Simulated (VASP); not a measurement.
# CeH2 (Fm-3m) in VASP: notebook, part 3 of 3

VASP 6.6.1.

## (6) Single point, PBE, collinear spin, ferromagnetic start

Input file INCAR:

```
SYSTEM = CeH2
ADDGRID  = .FALSE.      
ALGO     = Normal         ! electronic algorithm
EDIFF    = 1E-6           ! SCF threshold, eV
ENCUT    = 700            ! plane-wave cutoff, eV
GGA      = PE             ! functional
ISIF     = 2              ! what is computed and relaxed
ISMEAR   = 0              ! smearing method
ISPIN    = 2              ! spin polarisation
LASPH    = .TRUE.         ! aspherical terms in the spheres
LCHARG   = .FALSE.        ! write CHGCAR
LMAXMIX  = 6              ! l up to which the mixer works
LORBIT   = 11             ! projections on sites
LREAL    = .FALSE.        ! projectors in reciprocal space
LWAVE    = .FALSE.        ! write WAVECAR
MAGMOM   = 1 0 0          ! initial moments
NBANDS   = 18             ! bands
NELM     = 100            ! most SCF steps
PREC     = Accurate       ! precision mode
SIGMA    = 0.05           ! smearing width, eV
```

Input file KPOINTS:

```
k-points
0
G
  2 2 2
  0 0 0
```

Input file POSCAR:

```
CeH2
1.0
    0.0000000000      2.7950000000      2.7950000000
    2.7950000000      0.0000000000      2.7950000000
    2.7950000000      2.7950000000      0.0000000000
Ce H
1 2
Direct
    0.0000000000      0.0000000000      0.0000000000
    0.7500000000      0.7500000000      0.7500000000
    0.2500000000      0.2500000000      0.2500000000
```

Potentials or basis: VASP PAW PBE potentials, release 64 (Ce, H).

On the command line:

```bash
> cat potpaw_PBE.64/Ce/POTCAR potpaw_PBE.64/H/POTCAR > POTCAR
> mpirun -np 1 vasp_std > vasp.out
```

OUTCAR:

```text
SYSTEM = CeH2
   EDIFF = 1E-6
   ENCUT = 700
   GGA = PE
   ISIF = 2
   ISMEAR = 0
   ISPIN = 2
   LASPH = .TRUE.
   LORBIT = 11
   LREAL = .FALSE.
   NELM = 100
   PREC = Accurate

 Found      3 irreducible k-points:

 Following reciprocal coordinates:
            Coordinates               Weight
  0.000000  0.000000  0.000000      1.000000
  0.500000  0.000000  0.000000      4.000000
  0.500000  0.500000  0.000000      3.000000
   k-points           NKPTS =      3   k-points in BZ     NKDIM =      3   number of bands    NBANDS=     18
   number of dos      NEDOS =    301   number of ions     NIONS =      3
   total plane-waves  NPLWV =  46656
   dimension x,y,z NGX =    36 NGY =   36 NGZ =   36
   dimension x,y,z NGXF=    72 NGYF=   72 NGZF=   72
   ions per type =               1   2
   NGX,Y,Z   is equivalent  to a cutoff of  15.14, 15.14, 15.14 a.u.
   NGXF,Y,Z  is equivalent  to a cutoff of  30.28, 30.28, 30.28 a.u.
 SYSTEM =  CeH2
   PREC   = accura    normal or accurate (medium, high low for compatibility)
   ISTART =      0    job   : 0-new  1-cont  2-samecut
   ICHARG =      2    charge: 1-file 2-atom 10-const
   ISPIN  =      2    spin polarized calculation?
   LNONCOLLINEAR =      F non collinear calculations
   LSORBIT =      F    spin-orbit coupling
   LASPH  =      T    aspherical Exc in radial PAW
   ENCUT  =  700.0 eV  51.45 Ry    7.17 a.u.   8.53  8.53  8.53*2*pi/ulx,y,z
   NELM   =    100;   NELMIN=  2; NELMDL= -5     # of ELM steps
   EDIFF  = 0.1E-05   stopping-criterion for ELM
[... 12 lines left out ...]
   EMIN   =  10.00;   EMAX   =-10.00  energy-range for DOS
   EFERMI =   0.00;   METHOD = LEGACY
   ISMEAR =     0;   SIGMA  =   0.05  broadening in eV -4-tet -1-fermi 0-gaus
   EFERMI_NEDOS =   21; number of points for ismear=-14 and -15
   IALGO  =     38    algorithm
   IMIX   =      4    mixing-type and parameters
     AMIX     =   0.40;   BMIX     =  1.00
     AMIX_MAG =   1.60;   BMIX_MAG =  1.00
  volume/ion in A,a.u.               =      14.56        98.23
  Fermi-wavevector in a.u.,A,eV,Ry     =   1.120450  2.117343 17.080856  1.255408
  Thomas-Fermi vector in A             =   2.257096
[... 28 lines left out ...]
 val. band max:        6.3103705728   @ k =   0.0000   0.0000   0.0000
 cond. band min:       6.3966463053   @ k =   0.5000   0.0000   0.0000
 fundamental gap:      0.0862757326
 Fermi energy:         6.3796103829

 spin component 1

 k-point     1 :       0.0000    0.0000    0.0000
  band No.  band energies     occupation
      1     -29.1331      1.00000
      2     -11.5946      1.00000
      3     -11.5946      1.00000
      4     -11.5946      1.00000
      5      -1.0716      1.00000
      6       3.1454      1.00000
[... 39 lines left out ...]
      4     -11.8735      1.00000
      5       0.6637      1.00000
      6       2.7876      1.00000
[... 10 lines left out ...]
     17      10.5506      0.00000
     18      12.6017      0.00000
 Fermi energy:         6.3796103829

 spin component 2

 k-point     1 :       0.0000    0.0000    0.0000
  band No.  band energies     occupation
      1     -28.5979      1.00000
      2     -11.1594      1.00000
      3     -11.1594      1.00000
      4     -11.1594      1.00000
      5      -0.9349      1.00000
      6       3.2129      1.00000
[... 40 lines left out ...]
      5       0.6986      1.00000
      6       2.8812      1.00000
[... 10 lines left out ...]
     17      10.7820      0.00000
     18      12.9119      0.00000

------------------------ aborting loop because EDIFF is reached ----------------------------------------

  FORCE on cell =-STRESS in cart. coord.  units (eV):
  Direction    XX          YY          ZZ          XY          YZ          ZX
  --------------------------------------------------------------------------------------
  -------------------------------------------------------------------------------------
  Total        0.3156167      0.3156167      0.3156167      0.0000000      0.0000000     -0.0000000
  in kB       11.5796403     11.5796403     11.5796403      0.0000000      0.0000000     -0.0000000
  external PRESSURE =      11.5796403 kB  Pullay stress =       0.0000000 kB

 VOLUME and BASIS-vectors are now :
 -----------------------------------------------------------------------------
  energy-cutoff  :      700.00
  volume of cell :       43.67
      direct lattice vectors                 reciprocal lattice vectors
     0.000000000  2.795000000  2.795000000    -0.178890877  0.178890877  0.178890877
     2.795000000  0.000000000  2.795000000     0.178890877 -0.178890877  0.178890877
     2.795000000  2.795000000  0.000000000     0.178890877  0.178890877 -0.178890877

 POSITION                                       TOTAL-FORCE (eV/Angst)
 -----------------------------------------------------------------------------------
      0.00000      0.00000      0.00000        -0.000000      0.000000      0.000000
      4.19250      4.19250      4.19250         0.000000      0.000000      0.000000
      1.39750      1.39750      1.39750        -0.000000     -0.000000     -0.000000
 -----------------------------------------------------------------------------------
    total drift:                               -0.000000      0.000000      0.000000

  FREE ENERGIE OF THE ION-ELECTRON SYSTEM (eV)
  ---------------------------------------------------
  free  energy   TOTEN  =       -14.0366619659 eV

  energy  without entropy=      -14.0178651694  energy(sigma->0) =      -14.02726357

 total charge

# of ion       s       p       d       f       tot
--------------------------------------------------
    1        2.057   5.746   0.531   1.230   9.565
    2        0.557   0.005   0.000   0.000   0.562
    3        0.557   0.005   0.000   0.000   0.562
--------------------------------------------------
tot          3.172   5.755   0.531   1.230  10.688

 magnetization (x)

# of ion       s       p       d       f       tot
--------------------------------------------------
    1       -0.004   0.004   0.020   1.080   1.101
    2       -0.009   0.001   0.000   0.000  -0.008
    3       -0.009   0.001   0.000   0.000  -0.008
--------------------------------------------------
tot         -0.021   0.005   0.020   1.080   1.084
```

OSZICAR:

```text
N       E                     dE             d eps       ncg     rms          rms(c)
DAV:   1     0.113609396247E+03    0.11361E+03   -0.64314E+03   216   0.110E+03
DAV:   2    -0.115392675039E+01   -0.11476E+03   -0.93255E+02   272   0.171E+02
[... 18 lines left out ...]
DAV:  21    -0.140367040791E+02    0.13379E-02   -0.84159E-04   220   0.244E-01    0.137E-01
DAV:  22    -0.140366563278E+02    0.47751E-04   -0.15435E-04   336   0.590E-02    0.153E-02
DAV:  23    -0.140367151402E+02   -0.58812E-04   -0.32072E-05   218   0.493E-02    0.153E-01
DAV:  24    -0.140367120087E+02    0.31314E-05   -0.39796E-06   308   0.110E-02    0.148E-01
DAV:  25    -0.140366629390E+02    0.49070E-04   -0.32759E-05   220   0.462E-02    0.260E-02
DAV:  26    -0.140366619659E+02    0.97313E-06   -0.50641E-06   302   0.140E-02
   1 F= -.14036662E+02 E0= -.14027264E+02  d E =-.187968E-01  mag=     1.2500
```

Run time: 20 s. Hardware: 1 thread of Intel Xeon 6975P-C (Granite Rapids), shared host; peak memory 0.24 GiB.

The run converged, but some of its settings lie outside the range that counts as converged, so its numbers aren't taken as properties of the crystal.

Results:

```
Free energy                                           : -14.0367 eV
Pressure                                              : 1.2 GPa
Band gap on the k mesh                                : none (metal or under the smearing width)
Net moment                                            : 1.25 μB per cell
Site moments                                          : Ce +1.10; H -0.01 μB
Valence electrons inside the program's atomic spheres : Ce 9.56; H 0.56
```

Caveat: the k mesh is coarse (spacing up to 0.97 Å⁻¹), so the values aren't converged; the magnetic or orbital state may not be the lowest; spin-orbit coupling is left out, which moves the levels of the heavy elements; without U or exact exchange the f levels are misplaced, which can close gaps and shift moments and volumes.
